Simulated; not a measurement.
Crystal: LaNiC2.

```
La Ni C
1.0
     3.99680    0.00000    0.00000
     0.00000    2.26940    3.05973
     0.00000   -2.26940    3.05973
La Ni C
1 1 2
Cartesian
  0.0000 0.0000 0.0033
  1.9984 0.0000 3.7425
  1.9984 -0.6792 1.8447
  1.9984 0.6792 1.8447
```

The cell is a database's computed one.

Base run:

| Quantity | Value |
| --- | --- |
| Program | unnamed code |
| Functional | PBEsol |
| Potentials or basis | built-in PAW |
| Cutoff | 420 eV |
| Density cutoff | 1680 eV |
| k mesh | 7 × 7 × 7 |
| Occupations | fermi-dirac, width 0.05 eV |
| Spin | collinear spin, ferromagnetic start |
| Starting moments | [0.0, 1.0, 0.0, 0.0] μB |

Its results: band gap on the k mesh none (metal or under the smearing width); pressure -3.7 GPa; net moment 0.00 μB per cell; largest force 0.235 eV/Å.

Task: The run is repeated on the same cell with these changes: functional from PBEsol to BLYP. What comes out?

Result: Band gap on the k mesh none (metal or under the smearing width); pressure 7.8 GPa; net moment 0.00 μB per cell; largest force 0.262 eV/Å.

BLYP binds less tightly than PBEsol, so the same cell stands under more pressure.

Caveats: the PAW data sets come from PBE, with cores solved anew for the run's functional, which leaves a small shift of forces and pressure; the potentials were made for another functional, which shifts forces and pressure (some runs).

Not every run made on this cell is shown here.

Wall time of the runs with 4 atoms in the input: BLYP band structure, 30 s on 2 threads of Intel Xeon Platinum 8175M (Skylake/Cascade Lake); PBEsol band structure, 40 s on 2 threads of Intel Xeon Platinum 8375C (Ice Lake). The times give a sense of scale, and aren't a controlled comparison. The hosts were shared, and the program was a development build.
